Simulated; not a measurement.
A run of the program is set up as follows.

The input input.yaml:

```yaml
crystal:
  lattice:
    - [-1.508, 1.508, 2.1072475377]
    - [1.508, -1.508, 2.1072475377]
    - [1.508, 1.508, -2.1072475377]
  atoms:
    - { symbol: Co, position: [0.0, 0.0, 0.0], spin: 2.0 }
    - { symbol: O, position: [0.5, 0.5, 0.0] }
kpoints:
  mp_grid: { grid: [9, 9, 9] }
  band_path:
    path:
      - [0.0, 0.0, 0.0]
      - [0.0, 0.0, 0.5]
      - [-0.2560599034, 0.2560599034, 0.5]
      - [-0.3780299517, 0.3780299517, 0.3780299517]
      - [0.0, 0.0, 0.0]
      - [0.5, 0.5, -0.5]
      - [0.3780299517, 0.6219700483, -0.3780299517]
      - [0.0, 0.5, 0.0]
    npoints: 8
scf:
  occupations: { method: fermi_dirac, width: 0.05 }
hamiltonian:
  xc: r2scan
  pseudopotentials: { kind: all_electron, lapw: { basis_error: 0.001 } }
magnetization:
  spin_polarized: true
output:
  forces: true
  stress: true
  eigenvalues: true
```

Potentials or basis: all-electron LAPW, scalar-relativistic.

Command:

```sh
$ dft run input.yaml --threads 2 --pin off --max-ram 6144MiB --backend cpu --events-out ev --progress --plain --runs-dir out
```

(1) What does it give for the band gap along the path?

(2) Predict the net moment.

(3) What does it give for the band gap on the k mesh?

Answers

(1) 0.40 eV, indirect (least direct gap 1.51 eV).

(2) 3.00 μB per cell.

(3) 0.45 eV, indirect (least direct gap 1.43 eV).

Caveat: a cell with one magnetic atom can't hold antiferromagnetic order, which such compounds often take.

A run of the r2SCAN band structure behind this (2 atoms in its input) took 8.6 min of wall time on 2 threads of Arm Neoverse V1, with a peak memory of 1.2 GiB. The host was shared with other jobs. The program was a development build.
